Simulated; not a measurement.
# Stability checks on a candidate for TiMo

It was relaxed at this level from a Materials Project cell.

Method: DFT PBE, scalar-relativistic, plane waves, PAW. Plane waves to 420 eV, a 20×20×14 mesh through Γ for the 2-atom cell and 0.10 eV Gaussian smearing; no spin polarisation.

```
Ti Mo
1.0
     1.58948   -2.33372    0.00000
     1.58948    2.33372    0.00000
     0.00000    0.00000    4.30273
Ti Mo
1 1
Cartesian
  1.5895 0.0000 2.1514
  0.0000 0.0000 0.0000
```

Formation energies are uncorrected and refer to the elements' standard structures at the same level.

Problem. These tests were run: energy against the elements; random kick, then relaxation without symmetry; phonons at Γ. What do they show?

Solution.

```
                                         test                        result
                  energy against the elements                 −0.08 eV/atom
random kick, then relaxation without symmetry                       returns
                                 phonons at Γ  lowest optical mode 168 cm⁻¹
```

It fails none of these tests. Competing phases weren't compared here. Phonons away from Γ weren't computed.

The kick test ran on a coarse mesh. The run for the phonons used a 20×20×14 k mesh and Fermi–Dirac smearing of 0.15 eV.

Wall times, where recorded: PBE single point (2 runs, 2 atoms), 2.6 to 6.7 s each; PBE cell relaxation (2 atoms), 3 min; PBE phonon run, 4.9 min. They ran on one thread of Intel Xeon at 2.7 GHz. Each time covers all that its run computed. The hosts were shared, and the program was a development build.
